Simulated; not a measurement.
# Charge transition levels of the F on the O site in SnO$_{2}$, term by term

All numbers below come from an electronic-structure code, DFT PBE, scalar-relativistic, plane waves, PAW. Run with 420 eV cutoff, 2×2×2 k-mesh, shifted by half a step, Gaussian smearing of 0.01 eV, collinear spin in charge 0 alone.

Host crystal, relaxed:

```
CELL_PARAMETERS angstrom
4.82719 0.00000 0.00000
0.00000 4.82719 0.00000
0.00000 0.00000 3.23815
ATOMIC_POSITIONS crystal
Sn 0.50000 0.50000 0.50000
Sn 0.00000 0.00000 0.00000
O 0.19342 0.80658 0.50000
O 0.80658 0.19342 0.50000
O 0.30658 0.30658 0.00000
O 0.69342 0.69342 0.00000
```

The F on the O site was set at (0.193, 0.807, 0.500) of the host cell, in a supercell of 48 sites (604 Å³), relaxed at fixed cell in each charge q. The host's Kohn–Sham gap is 0.68 eV and its static dielectric constant 13.0 (mean). For each charge: the supercell's free energy over the neutral one with q electrons exchanged at the valence band top, F(q) − F(0) + qE_v; the image-charge term; and the term that aligns the potential far from the defect with the host's.

| q | F(q) − F(0) + qE_v (eV) | image charge (eV) | alignment (eV) |
| --- | --- | --- | --- |
| +1 | -1.771 | 0.191 | -0.032 |
| 0 | 0.000 | 0.000 | 0.000 |
| -1 | 2.445 | 0.191 | -0.165 |

Question: Add the terms and find the levels between neighbouring charges, ε(q/q′) = [A(q′) − A(q)]/(q − q′), with and without the two corrections.

Answer: A(q): -1.612 eV for +1, 0.000 eV for 0, 2.471 eV for -1.
```tsv
level	corrected (eV over E_v)	uncorrected (eV)
(+1/0)	1.61	1.77
(0/-1)	2.47	2.44
```

As a check, a point charge in a simple cubic cell of this volume has q²αe²/(2εL) = 0.186 q² eV (e² = 14.40 eV Å, α = 2.837, L = 8.45 Å); the shape of the real cell and the anisotropy of ε can change it somewhat. The term grows as q², so it pushes donor levels down and acceptor levels up. The program doubts the alignment for q = +1, so levels beside it are uncertain by about that term.

Question: Which of these charges is lowest with the Fermi level at the valence band top, at mid-gap and at the conduction band bottom?

Answer: The line A(q) + qE_F that lies lowest gives the charge: +1 at E_F = 0.00 eV, +1 at E_F = 0.34 eV, +1 at E_F = 0.68 eV. (+1/0) and (0/-1) fall outside this Kohn–Sham gap, so the change of charge isn't reached within it; the real gap is usually wider and may hold a localised level, while a level that comes from a carrier in the host's bands only marks the band edge and moves with it. In charge 0 the cell has partly filled levels, from a carrier spread over the host's bands, a defect level that the small cell broadens into a band, or a degenerate defect level that the symmetric start can't split, so the levels beside it are doubtful. In charge 0 the extra carrier may sit in the host's bands, sampled away from their edge; a term of -0.93 eV would put the level beside it at that edge (it also undoes corrections that don't apply to a spread carrier) and isn't included above. In charge -1 the extra carrier may sit in the host's bands, sampled away from their edge; a term of -2.72 eV would put the level beside it at that edge (it also undoes corrections that don't apply to a spread carrier) and isn't included above. Charges beyond those computed could lie lower near the band edges.

Question: The neutral defect forms at -0.42 eV with atoms taken from and returned to the elements. What are the formation energies at those three Fermi levels, and what share of sites would hold the defect at 1200 K with E_F at mid-gap, if the host still stood at that temperature?

Answer: E_f = E_f(0) + A(q) + qE_F = -2.03, -1.69, -1.35 eV. With E_f this low the dilute formula fails: the defect would form in large numbers and pin the Fermi level, or these chemical potentials lie outside the host's range of stability. Both elements stand at their elemental potentials, a limit that the host or competing compounds often put out of reach. The small cell and the narrow Kohn–Sham gap leave errors of tenths of an eV or more.

Run times: 7 of the runs behind this (inputs of 2 to 48 atoms) took 3.8 s to 11 min of wall time each (median 39 s), on 1 to 4 threads of Arm Neoverse N1 or Intel Xeon 6975P-C (Granite Rapids), where recorded. Of these: PBE single point, 5.1 s on 4 threads; PBE relaxation (3 runs), 2.2 to 11 min each on 4 threads. Launch command of the longest: `dft run input.yaml --threads 4 --pin off --max-ram 6144MiB --backend cpu --events-out ev --progress --plain --runs-dir out`. Each time covers all that its run computed. Some machines were shared, and the program was a development build.
